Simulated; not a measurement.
# InTe: computed properties

Method: DFT PBE, scalar-relativistic, plane waves, PAW.

Cutoff 420 eV; k points 12×12×12 on the computed 2-atom cell (Γ-centred); Gaussian smearing, width 0.10 eV; no spin polarisation.

The structure is relaxed at this level of theory with its symmetry kept. Whether it is the stable form of this composition wasn't checked.

It takes space group Fm-3m (No. 225, cubic). Conventional cell: a = 6.285 Å, b = 6.285 Å, c = 6.285 Å, α = 90.00°, β = 90.00°, γ = 90.00°. Around In (site symmetry m-3m) lie 6 Te at 3.14 Å. Te (site symmetry m-3m) has 6 In at 3.14 Å as nearest neighbours.

| Property | Result |
| --- | --- |
| Volume per atom | 209.4 bohr³ |
| Formation energy from the elements' standard states (uncorrected) | -0.295 eV/atom |
| Kohn–Sham band gap | none (metal) |
| Density of states at the Fermi level | 1.02 states/eV per cell |
| Löwdin character within 0.5 eV of the Fermi level | Te 5p 44 %, In 5s 33 %, In 5p 18 % |
| Bulk modulus | 39 GPa |
| Its pressure derivative | 5.2 |
| Bader charges (e) | In (1 in the cell) 0.59, Te (1 in the cell) -0.59 |

Spin-orbit coupling is left out, which matters for the bands of heavy elements.

Timing: 11 of the runs behind this took 3.5 to 31 s of wall time each (median 4.4 s), on one thread of Arm Neoverse V2 (where recorded). For example: PBE single point (8 runs), 3.5 to 22 s each; PBE cell relaxation, 16 s. This isn't a like-for-like benchmark. Some hosts were shared, so the times are rough. The program was a development build.
